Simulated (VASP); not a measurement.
# AlP (P6_3mc) in VASP: a series of runs, part 2 of 2

VASP 6.6.1. The steps go on from the part before.

### Step 3. Relaxation of cell and atoms, LDA

Input file INCAR:

```
PREC = Accurate
ENCUT = 600
EDIFF = 1E-7
ISMEAR = 0
SIGMA = 0.02
LREAL = F
LASPH = T
NELM = 100
ALGO = Normal
ISIF = 3
LWAVE = F
LCHARG = F
IBRION = 2
NSW = 70
EDIFFG = -0.005
```

Input file KPOINTS:

```
regular mesh
0
Gamma
  9 9 4
```

Input file POSCAR:

```
AlP
1.0
    3.8876750279      0.0000000000      0.0000000000
   -1.9438375140      3.3668253358      0.0000000000
    0.0000000000      0.0000000000      6.3807248125
Al P
2 2
Direct
    0.3333333333      0.6666666667      0.0000436902
    0.6666666667      0.3333333333      0.5000436902
    0.3333333333      0.6666666667      0.3749563098
    0.6666666667      0.3333333333      0.8749563098
```

Potentials or basis: VASP PAW LDA potentials, release 64 (Al, P).

On the command line:

```bash
> cat potpaw_LDA.64/Al/POTCAR potpaw_LDA.64/P/POTCAR > POTCAR
> mpirun -np 1 vasp_std > vasp.out
```

OUTCAR:

```text
PREC = Accurate
   ENCUT = 600
   EDIFF = 1E-7
   ISMEAR = 0
   LREAL = F
   LASPH = T
   NELM = 100
   ISIF = 3
   IBRION = 2
   NSW = 70
   EDIFFG = -0.005

 ion  position               nearest neighbor table
   1  0.333  0.667  0.000-   4 2.38   4 2.38   4 2.38   3 2.39
   2  0.667  0.333  0.500-   3 2.38   3 2.38   3 2.38   4 2.39
   3  0.333  0.667  0.375-   2 2.38   2 2.38   2 2.38   1 2.39
   4  0.667  0.333  0.875-   1 2.38   1 2.38   1 2.38   2 2.39

  LATTYP: Found a hexagonal cell.
 ALAT       =     3.8876750279
 C/A-ratio  =     1.6412701079

  Lattice vectors:

 A1 = (   3.8876750279,   0.0000000000,   0.0000000000)
 A2 = (  -1.9438375140,   3.3668253358,   0.0000000000)
 A3 = (   0.0000000000,   0.0000000000,   6.3807248125)

Analysis of symmetry for initial positions (statically):
=====================================================================
 Subroutine PRICEL returns:
 Original cell was already a primitive cell.

 Routine SETGRP: Setting up the symmetry group for a
 hexagonal supercell.

 Subroutine GETGRP returns: Found 12 space group operations
 (whereof  6 operations were pure point group operations)
 out of a pool of 24 trial point group operations.

The static configuration has the point symmetry C_3v.
 The point group associated with its full space group is C_6v.

Analysis of symmetry for dynamics (positions and initial velocities):
[... 360 lines left out ...]
  ---------------------------------------------------
  ext. energy  EPLUGINS =         0.00000000
  ---------------------------------------------------
  free energy    TOTEN  =       -22.81373500 eV

  energy without entropy =      -22.81373500  energy(sigma->0) =      -22.81373500

 E-fermi :   4.7751     XC(G=0):  -9.4952

 val. band max:        4.6803348044   @ k =   0.0000   0.0000   0.0000
 cond. band min:       6.5031916952   @ k =   0.4444   0.0000   0.0000
 fundamental gap:      1.8228568908
 Fermi energy:         4.7750899835

 k-point     1 :       0.0000    0.0000    0.0000
  band No.  band energies     occupation
      1      -7.0204      2.00000
      2      -5.2872      2.00000
      3      -1.0799      2.00000
      4       3.7302      2.00000
      5       3.7302      2.00000
      6       4.5609      2.00000
      7       4.6803      2.00000
      8       4.6803      2.00000
      9       7.0151      0.00000
     10       7.9301      0.00000
     11       8.8472      0.00000
     12       8.8472      0.00000
[... 331 lines left out ...]
 k-point    24 :       0.3333    0.3333    0.2500
  band No.  band energies     occupation
      1      -4.7646      2.00000
      2      -4.7646      2.00000
      3      -0.4100      2.00000
      4      -0.4100      2.00000
      5       0.6070      2.00000
      6       1.7745      2.00000
      7       2.6959      2.00000
      8       2.6959      2.00000
      9       7.4932      0.00000
     10       8.8463      0.00000
     11       8.8463      0.00000
     12      10.6485      0.00000

 [... further k-points ...]

------------------------ aborting loop because EDIFF is reached ----------------------------------------

  FORCE on cell =-STRESS in cart. coord.  units (eV):
  Direction    XX          YY          ZZ          XY          YZ          ZX
  --------------------------------------------------------------------------------------
  -------------------------------------------------------------------------------------
  Total       -0.0126971     -0.0126971      0.0060934      0.0000000      0.0000000      0.0000000
  in kB       -0.2533923     -0.2533923      0.1216043      0.0000000      0.0000000      0.0000000
  external PRESSURE =      -0.1283934 kB  Pullay stress =       0.0000000 kB
[... 19 lines left out ...]
  FREE ENERGIE OF THE ION-ELECTRON SYSTEM (eV)
  ---------------------------------------------------
  free  energy   TOTEN  =       -22.8137349955 eV

  energy  without entropy=      -22.8137349955  energy(sigma->0) =      -22.81373500

 reached required accuracy - stopping structural energy minimisation
```

Wall time 49 s (1 thread of Intel Xeon Platinum 8559C (Emerald Rapids), shared host); peak memory 0.2 GiB.

What came out:

```
Free energy                            : -22.8137 eV
Relaxed volume                         : 20.07 Å³/atom
Relaxed cell                           : a = 3.836 Å, b = 3.836 Å, c = 6.299 Å, α = 90.00°, β = 90.00°, γ = 120.00°
Space group after relaxing (to 0.05 Å) : P6_3mc (No. 186)
Energy gained by relaxing              : 8.6 meV/atom
Ionic steps                            : 6
Pressure after relaxing                : 0.0 GPa
Largest force after relaxing           : 0.003 eV/Å
Band gap on the k mesh                 : 1.82 eV, indirect (least direct gap 2.33 eV)
```

Forces on the atoms (eV/Å):
```
Al   0.000  0.000  0.003
Al   0.000  0.000  0.003
P    0.000  0.000 -0.003
P    0.000  0.000 -0.003
```

The path:
```
step  energy change (eV)  largest force (eV/Å)  pressure (GPa)  volume (Å³)
   1              0.0000                0.0024           -3.29        83.52
   2             -0.0222                0.0151            2.18        78.44
   3             -0.0345                0.0080            0.00        80.28
   4             -0.0345                0.0083            0.07        80.21
   5             -0.0345                0.0020           -0.04        80.30
   6             -0.0345                0.0034           -0.01        80.28
```

Final structure:
```
CELL_PARAMETERS angstrom
3.83641 0.00000 0.00000
-1.91821 3.32243 0.00000
0.00000 0.00000 6.29857
ATOMIC_POSITIONS crystal
Al 0.33333 0.66667 0.00008
Al 0.66667 0.33333 0.50008
P 0.33333 0.66667 0.37492
P 0.66667 0.33333 0.87492
```

Caveat: an odd mesh through Γ misses points on the zone boundary, where band edges often lie. LDA gaps usually lie below the measured ones, often by a third to a half.
